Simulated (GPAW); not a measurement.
Runs of GPAW 26.7.0 on SbAs. Symmetry: R3m, No. 160, trigonal system. The conventional cell has a = 4.065 Å, b = 4.065 Å, c = 11.150 Å, α = 90.00°, β = 90.00°, γ = 120.00°. Around Sb (site symmetry 3m) lie 3 As at 2.73 Å. As (site symmetry 3m) is surrounded by 3 Sb at 2.73 Å. The cell is a database's computed one.

```csv
task,level,potentials or basis,spin,cell,optimizer,fmax,max steps,band path,band points,gap on the mesh (eV),pressure (GPa),relaxed volume (Å³/atom),largest force (eV/Å)
relaxation of cell and atoms,PW91+D3(BJ),"PAW data sets generated in the run's folder for this functional, pw",off,relaxed,LBFGS,0.02 eV/Å,100,-,-,none,0.0,25.66,0.02
relaxation of cell and atoms,AM05,"PAW data sets generated in the run's folder for this functional, pw",off,relaxed,LBFGS,0.02 eV/Å,100,-,-,none,0.0,25.17,0.01
relaxation of cell and atoms,PW91,"PAW data sets generated in the run's folder for this functional, pw",off,relaxed,LBFGS,0.02 eV/Å,60,-,-,none,0.0,(a),0.01
band structure,C09-vdW,"GPAW PAW data sets (gpaw-data 1.2.1), pw","SOC, no magnetisation",as given,-,-,-,"GLB1,BZGX,QFP1Z,LP",80,-,-,-,0.18
relaxation of cell and atoms,PBEsol+D3(BJ),"PAW data sets generated in the run's folder for this functional, pw",off,relaxed to 5 GPa,BFGS,0.02 eV/Å,40,-,-,none,4.9,-,0.01
```

Alike in all rows: k mesh 6 × 6 × 6; cutoff (eV) 600; smearing fermi-dirac 0.05 eV.

Task: Estimate the missing entries.

Result: (a) 26.75.

Caveats: the real-space grid changes only in steps as the cell moves (some runs); pairwise dispersion overbinds metals, which lowers pressure and volume (some runs); spin-orbit coupling was added after a scalar SCF, so levels and gaps hold it while energy, forces, pressure and moments don't (some runs); this program's spin-orbit splittings come out too wide for heavy elements (some runs); the PAW data sets were made with another functional, which shifts forces and pressure a little (some runs); the volume moved by over 15 % at a fixed basis, so the end points are rough (some runs).

A k mesh can miss the band edges, and rows without SOC leave out spin-orbit coupling on As, Sb.

A gap of «none» marks a metal or a gap under the smearing width.

Runs at the PBE level aren't shown here.

Wall time of the runs with 2 atoms in the input: C09-vdW band structure, 61 s; PW91+D3(BJ) cell relaxation, 2.2 min; PBEsol+D3(BJ) cell relaxation, 3.2 min; PW91 cell relaxation, 3.2 min; AM05 cell relaxation, 3.7 min. They ran on one thread of Arm Neoverse V1. The times give a sense of scale, and aren't a controlled comparison. The hosts were shared with other jobs, which can slow a run.
